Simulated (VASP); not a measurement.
# CoPtO2 (R-3m) in VASP: further runs

One crystal, CoPtO2, is run at these levels: PBE; tasks: single point.

All numbers are computed with VASP 6.6.1; they aren't measurements. Logs are shortened: lines on timing, memory, paths and dates and some standing lists are left out, and cuts for length are marked.

### Step 1. The crystal as given

Symmetry: R-3m, No. 166, trigonal system. The conventional cell has a = 2.825 Å, b = 2.825 Å, c = 17.818 Å, α = 90.00°, β = 90.00°, γ = 120.00°. Around Co (site symmetry -3m) lie 6 O at 1.90 Å. Around Pt (site symmetry -3m) lie 2 O at 2.00 Å. Around O (site symmetry 3m) lie 3 Co at 1.90 Å and 1 Pt at 2.00 Å.

The cell is a database's computed one.

### Step 2. Single point, PBE, collinear spin, typed start

The input, INCAR:

```
PREC = Accurate
ENCUT = 520
EDIFF = 1E-6
ISMEAR = 0
SIGMA = 0.1
LREAL = False
LASPH = True
NELM = 150
ALGO = Normal
ISIF = 2
LWAVE = False
LCHARG = False
ISPIN = 2
MAGMOM = 3 2 0 0
LORBIT = 11
LMAXMIX = 4
GGA = PE
NBANDS = 28
```

The input, KPOINTS:

```
regular mesh
0
Gamma
  9 9 9
```

The input, POSCAR:

```
CoPtO2
1.0
    1.4122699170      0.8153744170      5.9393891090
   -1.4122699170      0.8153744170      5.9393891090
    0.0000000000     -1.6307488340      5.9393891090
Co Pt O
1 1 2
Direct
    0.5000000000      0.5000000000      0.5000000000
    0.0000000000      0.0000000000      0.0000000000
    0.8877559700      0.8877559700      0.8877559700
    0.1122440300      0.1122440300      0.1122440300
```

Potentials or basis: VASP PAW PBE potentials, release 64 (Co, Pt, O).

The run is started by

```
> cat potpaw_PBE.64/Co/POTCAR potpaw_PBE.64/Pt/POTCAR potpaw_PBE.64/O/POTCAR > POTCAR
> mpirun -np 1 vasp_std > vasp.out
```

OUTCAR:

```text
PREC = Accurate
   ENCUT = 520
   EDIFF = 1E-6
   ISMEAR = 0
   LREAL = False
   LASPH = True
   NELM = 150
   ISIF = 2
   ISPIN = 2
   LORBIT = 11
   GGA = PE

 ion  position               nearest neighbor table
   1  0.500  0.500  0.500-   4 1.90   4 1.90   3 1.90   3 1.90   4 1.90   3 1.90
   2  0.000  0.000  0.000-   3 2.00   4 2.00
   3  0.888  0.888  0.888-   1 1.90   1 1.90   1 1.90   2 2.00
   4  0.112  0.112  0.112-   1 1.90   1 1.90   1 1.90   2 2.00

  LATTYP: Found a trigonal (rhomboedric) cell.
 ALAT       =     6.1591951379
 COS(alpha) =     0.8948480128

  Lattice vectors:

 A1 = (   1.4122699170,   0.8153744170,   5.9393891090)
 A2 = (  -1.4122699170,   0.8153744170,   5.9393891090)
 A3 = (   0.0000000000,  -1.6307488340,   5.9393891090)

Analysis of symmetry for initial positions (statically):
=====================================================================
 Subroutine PRICEL returns:
 Original cell was already a primitive cell.

 Routine SETGRP: Setting up the symmetry group for a
 trigonal (rhombohedral) supercell.

 Subroutine GETGRP returns: Found 12 space group operations
 (whereof 12 operations were pure point group operations)
 out of a pool of 12 trial point group operations.

The static configuration has the point symmetry D_3d.

Analysis of symmetry for dynamics (positions and initial velocities):
=====================================================================
 Subroutine PRICEL returns:
 Original cell was already a primitive cell.

 Routine SETGRP: Setting up the symmetry group for a
 trigonal (rhombohedral) supercell.

 Subroutine GETGRP returns: Found 12 space group operations
 (whereof 12 operations were pure point group operations)
 out of a pool of 12 trial point group operations.

The dynamic configuration has the point symmetry D_3d.

Analysis of structural, dynamic, and magnetic symmetry:
=====================================================================
 Subroutine PRICEL returns:
 Original cell was already a primitive cell.

 Routine SETGRP: Setting up the symmetry group for a
 trigonal (rhombohedral) supercell.

 Subroutine GETGRP returns: Found 12 space group operations
 (whereof 12 operations were pure point group operations)
 out of a pool of 12 trial point group operations.

The overall configuration has the point symmetry D_3d.

 Subroutine INISYM returns: Found 12 space group operations
 (whereof 12 operations are pure point group operations),
 and found     1 'primitive' translations

----------------------------------------------------------------------------------------

                                     Primitive cell

  volume of cell :      41.0363

  direct lattice vectors                    reciprocal lattice vectors
     1.412269917  0.815374417  5.939389109     0.354039971  0.204405072  0.056122495
    -1.412269917  0.815374417  5.939389109    -0.354039971  0.204405072  0.056122495
     0.000000000 -1.630748834  5.939389109     0.000000000 -0.408810145  0.056122495

  length of vectors
     6.159195138  6.159195138  6.159195138     0.412644482  0.412644482  0.412644482

  position of ions in fractional coordinates (direct lattice)
     0.500000000  0.500000000  0.500000000
     0.000000000  0.000000000  0.000000000
     0.887755970  0.887755970  0.887755970
     0.112244030  0.112244030  0.112244030

  ion indices of the primitive-cell ions
   primitive index   ion index
                 1           1
                 2           2
                 3           3
                 4           4

----------------------------------------------------------------------------------------

 KPOINTS: regular mesh

Automatic generation of k-mesh.
 Grid dimensions read from file:
 generate k-points for:    9    9    9

 Generating k-lattice:

  Cartesian coordinates                     Fractional coordinates (reciprocal lattice)
     0.039337775  0.022711675  0.006235833     0.111111111  0.000000000  0.000000000
    -0.039337775  0.022711675  0.006235833     0.000000000  0.111111111  0.000000000
     0.000000000 -0.045423349  0.006235833     0.000000000  0.000000000  0.111111111

  Length of vectors
     0.045849387  0.045849387  0.045849387

  Shift w.r.t. Gamma in fractional coordinates (k-lattice)
     0.000000000  0.000000000  0.000000000

 Subroutine IBZKPT returns following result:
 ===========================================

 Found     85 irreducible k-points:

 Following reciprocal coordinates:
            Coordinates               Weight
  0.000000  0.000000  0.000000      1.000000
  0.111111 -0.000000 -0.000000      6.000000
  0.222222 -0.000000 -0.000000      6.000000
  0.333333 -0.000000 -0.000000      6.000000
  0.444444 -0.000000 -0.000000      6.000000
  0.111111  0.111111 -0.000000      6.000000
[... 16 lines left out ...]
 -0.333333  0.333333  0.000000      6.000000
  0.444444  0.444444 -0.000000      6.000000
 [... further k-points ...]
   k-points           NKPTS =     85   k-points in BZ     NKDIM =     85   number of bands    NBANDS=     28
   number of dos      NEDOS =    301   number of ions     NIONS =      4
   total plane-waves  NPLWV = 110592
   dimension x,y,z NGX =    48 NGY =   48 NGZ =   48
   dimension x,y,z NGXF=    96 NGYF=   96 NGZF=   96
   ions per type =               1   1   2
   NGX,Y,Z   is equivalent  to a cutoff of  12.96, 12.96, 12.96 a.u.
   NGXF,Y,Z  is equivalent  to a cutoff of  25.91, 25.91, 25.91 a.u.
 SYSTEM =  unknown system
   PREC   = accura    normal or accurate (medium, high low for compatibility)
   ISTART =      0    job   : 0-new  1-cont  2-samecut
   ICHARG =      2    charge: 1-file 2-atom 10-const
   ISPIN  =      2    spin polarized calculation?
   LNONCOLLINEAR =      F non collinear calculations
   LSORBIT =      F    spin-orbit coupling
   LASPH  =      T    aspherical Exc in radial PAW
   ENCUT  =  520.0 eV  38.22 Ry    6.18 a.u.  11.45 11.45 11.45*2*pi/ulx,y,z
   NELM   =    150;   NELMIN=  2; NELMDL= -5     # of ELM steps
   EDIFF  = 0.1E-05   stopping-criterion for ELM
   LREAL  =      F    real-space projection
[... 7 lines left out ...]
   TEBEG  =    0.0;   TEEND  =   0.0 temperature during run
   PSTRESS=    0.0 pullay stress
   NELECT =      31.0000    total number of electrons
   NUPDOWN=      -1.0000    fix difference up-down
   EMIN   =  10.00;   EMAX   =-10.00  energy-range for DOS
   EFERMI =   0.00;   METHOD = LEGACY
   ISMEAR =     0;   SIGMA  =   0.10  broadening in eV -4-tet -1-fermi 0-gaus
   EFERMI_NEDOS =   21; number of points for ismear=-14 and -15
   IALGO  =     38    algorithm
   IMIX   =      4    mixing-type and parameters
     AMIX     =   0.40;   BMIX     =  1.00
     AMIX_MAG =   1.60;   BMIX_MAG =  1.00
  volume/ion in A,a.u.               =      10.26        69.23
  Fermi-wavevector in a.u.,A,eV,Ry     =   1.490983  2.817550 30.246177  2.223031
  Thomas-Fermi vector in A             =   2.603696
   LORBIT       =     11    0 simple, 1 ext, 2 COOP (PROOUT), +10 PAW based schemes
   GGA     = PE    functional components
   LHFCALC =     F    Hartree Fock is set to
   AEXX    =    0.0000 exact exchange contribution
   IVDW    =     0    specifies the selected vdW correction
   LEPSILON=     F    determine dielectric tensor
   LRPA    =     F    only Hartree local field effects (RPA)
 spin polarized calculation
 Gauss-broadening in eV      SIGMA  =   0.10
  energy-cutoff  :      520.00
  volume of cell :       41.04
 maximum number of plane-waves:      1121
 NGX is ok and might be reduce to    48
   NGX = 23   NGY = 23   NGZ = 23

 number of electron      30.9999999 magnetization      -0.0296867

 number of electron      30.9999999 magnetization       0.0000203

 Free energy of the ion-electron system (eV)
  ---------------------------------------------------
  ext. energy  EPLUGINS =         0.00000000
  ---------------------------------------------------
  free energy    TOTEN  =       -26.44293382 eV

  energy without entropy =      -26.43747958  energy(sigma->0) =      -26.44020670

 E-fermi :   8.9627     XC(G=0): -12.6832

 val. band max:        8.9396702699   @ k =  -0.3333  -0.3333   0.1111
 cond. band min:       8.9639382625   @ k =   0.4444   0.3333  -0.0000
 fundamental gap:      0.0242679926
 Fermi energy:         8.9626566646

 spin component 1

 k-point     1 :       0.0000    0.0000    0.0000
  band No.  band energies     occupation
      1     -12.8252      1.00000
      2     -10.9246      1.00000
      3      -0.8987      1.00000
      4       1.6109      1.00000
      5       2.2741      1.00000
      6       2.2741      1.00000
[... 19 lines left out ...]
     26      27.1504      0.00000
     27      30.3578      0.00000
[... 667 lines left out ...]
      5       1.6551      1.00000
      6       2.6252      1.00000
[... 19 lines left out ...]
     26      24.4846      0.00000
     27      25.1987      0.00000

 [... further k-points ...]

 spin component 2

 k-point     1 :       0.0000    0.0000    0.0000
  band No.  band energies     occupation
      1     -12.8251      1.00000
      2     -10.9244      1.00000
      3      -0.8988      1.00000
      4       1.6111      1.00000
      5       2.2741      1.00000
      6       2.2741      1.00000
[... 19 lines left out ...]
     26      27.1503      0.00000
     27      30.3576      0.00000
[... 667 lines left out ...]
      5       1.6552      1.00000
      6       2.6252      1.00000
[... 19 lines left out ...]
     26      24.4846      0.00000
     27      25.1988      0.00000

 [... further k-points ...]

 [bands above 27 left out]

------------------------ aborting loop because EDIFF is reached ----------------------------------------

  FORCE on cell =-STRESS in cart. coord.  units (eV):
  Direction    XX          YY          ZZ          XY          YZ          ZX
  --------------------------------------------------------------------------------------
  -------------------------------------------------------------------------------------
  Total        1.6029652      1.6029652      1.8587588      0.0000000      0.0000000      0.0000000
  in kB       62.5845116     62.5845116     72.5714494      0.0000000      0.0000000      0.0000000
  external PRESSURE =      65.9134909 kB  Pullay stress =       0.0000000 kB

 VOLUME and BASIS-vectors are now :
 -----------------------------------------------------------------------------
  energy-cutoff  :      520.00
  volume of cell :       41.04
      direct lattice vectors                 reciprocal lattice vectors
     1.412269917  0.815374417  5.939389109     0.354039971  0.204405072  0.056122495
    -1.412269917  0.815374417  5.939389109    -0.354039971  0.204405072  0.056122495
     0.000000000 -1.630748834  5.939389109     0.000000000 -0.408810145  0.056122495

 POSITION                                       TOTAL-FORCE (eV/Angst)
 -----------------------------------------------------------------------------------
      0.00000      0.00000      8.90908         0.000000      0.000000     -0.000000
      0.00000      0.00000      0.00000         0.000000      0.000000     -0.000000
      0.00000      0.00000     15.81818         0.000000      0.000000      0.073984
      0.00000      0.00000      1.99998         0.000000     -0.000000     -0.073984
 -----------------------------------------------------------------------------------
    total drift:                                0.000000      0.000000     -0.000000

  FREE ENERGIE OF THE ION-ELECTRON SYSTEM (eV)
  ---------------------------------------------------
  free  energy   TOTEN  =       -26.4429338160 eV

  energy  without entropy=      -26.4374795767  energy(sigma->0) =      -26.44020670

 total charge

# of ion       s       p       d       tot
------------------------------------------
    1        0.431   0.668   7.368   8.467
    2        0.646   0.565   8.021   9.231
    3        1.558   3.458   0.000   5.016
    4        1.558   3.458   0.000   5.016
--------------------------------------------------
tot          4.195   8.147  15.389  27.731

 magnetization (x)

# of ion       s       p       d       tot
------------------------------------------
    1       -0.000  -0.000  -0.000  -0.000
    2        0.000   0.000  -0.000  -0.000
    3       -0.000   0.000   0.000   0.000
    4       -0.000   0.000   0.000   0.000
--------------------------------------------------
tot         -0.000   0.000  -0.000  -0.000
```

Wall time 11 min (1 thread of Intel Xeon Platinum 8488C (Sapphire Rapids), shared host); peak memory 0.51 GiB.

Results:

```yaml
Free_energy: -26.4429 eV
Pressure: 6.6 GPa
Largest_force: 0.074 eV/Å
Band_gap_on_the_k_mesh: none (metal or under the smearing width)
Net_moment: 0.00 μB per cell
Valence_electrons_inside_the_program's_atomic_spheres: Co 8.47; Pt 9.23; O 5.02
```

Forces on the atoms (eV/Å):
```
Co   0.000  0.000  0.000
Pt   0.000  0.000  0.000
O    0.000  0.000  0.074
O    0.000  0.000 -0.074
```

Stress tensor (GPa, compression positive):
```
6.26 0.00 0.00
0.00 6.26 0.00
0.00 0.00 7.26
```

Levels at points of the mesh, in eV from the Fermi level:
Spin up:
```
           k point  band 13  band 14  band 15  band 16  band 17  band 18  band 19  band 20
(0.00, 0.00, 0.00)    -2.13    -1.83    -1.83    -1.69     1.70     1.70     2.56     5.31
```
Spin down:
| k point | band 13 | band 14 | band 15 | band 16 | band 17 | band 18 | band 19 | band 20 |
| --- | --- | --- | --- | --- | --- | --- | --- | --- |
| (0.00, 0.00, 0.00) | -2.13 | -1.83 | -1.83 | -1.69 | 1.70 | 1.70 | 2.56 | 5.32 |

Caveat: the starting moments collapsed, and a magnetic state may lie lower; semilocal functionals often make such compounds metallic where correlation or magnetic order opens a gap, which also shifts bond lengths. The run has no spin-orbit coupling, so splittings on Pt are missing.

### Step 3. Single point, PBE

This run uses another cell than the first one, of 10.52 Å³/atom, 1.025 times its volume.

The input, INCAR:

```
SYSTEM = CoPtO2
  PREC = Accurate
  ENCUT = 520
  EDIFF = 1E-6
  ISMEAR = 0
  SIGMA = 0.1
  LREAL = .False.
  LASPH = .True.
  NELM = 100
  ALGO = Fast
  ISIF = 2
  LWAVE = .False.
  LCHARG = .False.
  GGA = PE
  NBANDS = 24
```

The input, KPOINTS:

```
regular mesh
0
Gamma
  18 18 18
  0 0 0
```

The input, POSCAR:

```
CoPtO2
1.0
    1.4274406293      0.8241332316      5.9610290196
   -1.4274406293      0.8241332316      5.9610290196
    0.0000000000     -1.6482664631      5.9610290196
Co Pt O
1 1 2
Direct
    0.5000000000      0.5000000000      0.5000000000
    0.0000000000      0.0000000000      0.0000000000
    0.8876514209      0.8876514209      0.8876514209
    0.1123485791      0.1123485791      0.1123485791
```

Potentials or basis: VASP PAW PBE potentials, release 64 (Co, Pt, O).

The run is started by

```
> cat potpaw_PBE.64/Co/POTCAR potpaw_PBE.64/Pt/POTCAR potpaw_PBE.64/O/POTCAR > POTCAR
> mpirun -np 1 vasp_std > vasp.out
```

Wall time 31 min (1 thread of AMD EPYC 9R14 (Zen 4), shared host); peak memory 0.79 GiB.

It converged, with:

```yaml
Free_energy: -26.4557 eV
Pressure: 0.1 GPa
Largest_force: 0.019 eV/Å
Band_gap_on_the_k_mesh: none (metal or under the smearing width)
```

Forces on the atoms (eV/Å):
```
Co   0.000  0.000  0.000
Pt   0.000  0.000  0.000
O    0.000  0.000  0.019
O    0.000  0.000 -0.019
```

Stress tensor (GPa, compression positive):
```
-0.07  0.00  0.00
 0.00 -0.07  0.00
 0.00  0.00  0.36
```

Levels at points of the mesh, in eV from the Fermi level:
```csv
k point,band 13,band 14,band 15,band 16,band 17,band 18,band 19,band 20
"(0.00, 0.00, 0.00)",-1.86,-1.54,-1.54,-1.44,1.83,1.83,2.74,5.58
"(0.50, 0.00, 0.00)",-1.21,-0.98,0.05,0.98,1.29,1.30,2.58,6.96
"(0.50, 0.50, 0.00)",-1.21,-1.02,0.05,0.14,1.71,2.16,2.59,7.60
"(0.50, 0.50, 0.50)",-1.78,-0.84,-0.69,-0.69,1.41,1.41,3.98,4.53
```

Caveat: an odd number of electrons without spin polarisation forces a metal; a magnetic or distorted state may lie lower; the run has no spin polarisation; semilocal functionals often make such compounds metallic where correlation or magnetic order opens a gap, which also shifts bond lengths.
